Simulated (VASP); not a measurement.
Input of a VASP 6.6.1 run:

File INCAR:

```
  PREC = Accurate
  ENCUT = 520
  EDIFF = 1E-6
  ISMEAR = 0
  SIGMA = 0.011
  LREAL = F
  LASPH = T
  NELM = 120
  ALGO = Normal
  ISIF = 2
  LWAVE = F
  LCHARG = F
  ISPIN = 2
  MAGMOM = 3 3 3 3 0 0 0 0 0 0
  LORBIT = 11
  LMAXMIX = 4
  GGA = PE
  NBANDS = 49
```

KPOINTS

```
Automatic mesh
0
Gamma
  7 7 7
```

POSCAR

```
Fe2O3
1.0
    2.5190000000      1.4543453281      4.5906666667
   -2.5190000000      1.4543453281      4.5906666667
    0.0000000000     -2.9086906562      4.5906666667
Fe O
4 6
Direct
    0.3553000000      0.3553000000      0.3553000000
    0.1447000000      0.1447000000      0.1447000000
    0.6447000000      0.6447000000      0.6447000000
    0.8553000000      0.8553000000      0.8553000000
    0.5559000000      0.2500000000      0.9441000000
    0.2500000000      0.9441000000      0.5559000000
    0.9441000000      0.5559000000      0.2500000000
    0.4441000000      0.7500000000      0.0559000000
    0.7500000000      0.0559000000      0.4441000000
    0.0559000000      0.4441000000      0.7500000000
```

Potentials or basis: VASP PAW PBE potentials, release 64 (Fe, O).

Command:

```console
$ cat potpaw_PBE.64/Fe/POTCAR potpaw_PBE.64/O/POTCAR > POTCAR
$ mpirun -np 1 vasp_std > vasp.out
```

Task: Predict the band gap on the k mesh.

Result: None (metal or under the smearing width).

Task: Estimate the site moments.

Result: Fe +3.11; O +0.15 μB.

Stress tensor (GPa, compression positive):
```
-4.49  0.00  0.00
 0.00 -4.49  0.00
 0.00  0.00 -4.63
```

Caveat: semilocal functionals often make such compounds metallic where correlation or magnetic order opens a gap, which also shifts bond lengths. With open d or f shells a metallic result of PBE can be an artefact of self-interaction; +U or a hybrid may open a gap.

Time and hardware: the PBE single point behind this (10 atoms in its input) took 6.6 min of wall time on one MPI rank of Intel Xeon 6975P-C (Granite Rapids). The host was shared with other jobs, which can slow a run.
